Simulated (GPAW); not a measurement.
# AlRh in GPAW: the effect of functional

AlRh:

```
Rh Al
1.0
     2.97732    0.00000    0.00000
     0.00000    2.97732    0.00000
     0.00000    0.00000    2.97732
Rh Al
1 1
Direct
  0.50000 0.50000 0.50000
  0.00000 0.00000 0.00000
```

The cell comes from a database or a generator and needn't be the stable form of this composition.

Alike in all runs:

```yaml
Program: GPAW 26.7.0
Task: band structure
Cutoff: 600 eV
Basis: pw
k_mesh: 9 × 9 × 9
Occupations: fermi-dirac, width 0.05 eV
Spin: no spin polarisation
```

Problem. One run gave: pressure 10.5 GPa. Which functional did it use?
A. r2SCAN
B. RPBE
C. PBEsol
D. PBE
E. revPBE

Solution. B.

```tsv
functional	potentials or basis	pressure (GPa)
LDA	the program's PAW data sets (release 1.2.1) made for this functional	-4.5
PBE	GPAW PAW data sets (gpaw-data 1.2.1)	6.7
PBEsol	PAW data sets generated in the run's folder for this functional	0.7
RPBE	the program's PAW data sets (release 1.2.1) made for this functional	10.5
revPBE	the program's PAW data sets (release 1.2.1) made for this functional	9.5
BLYP	PAW data sets generated in the run's folder for this functional	12.8
r2SCAN	GPAW PAW data sets (gpaw-data 1.2.1)	2.6
```

Caveats: the PAW data sets were made with another functional, which shifts forces and pressure a little (some runs).

Wall times with 2 atoms in the input: LDA band structure, 35 s; revPBE band structure, 38 s; RPBE band structure, 38 s; PBE band structure, 38 s; PBEsol band structure, 39 s; BLYP band structure, 51 s; r2SCAN band structure, 94 s. They ran on one thread of Arm Neoverse V1. This isn't a like-for-like benchmark. The hosts were shared, so the times are rough.
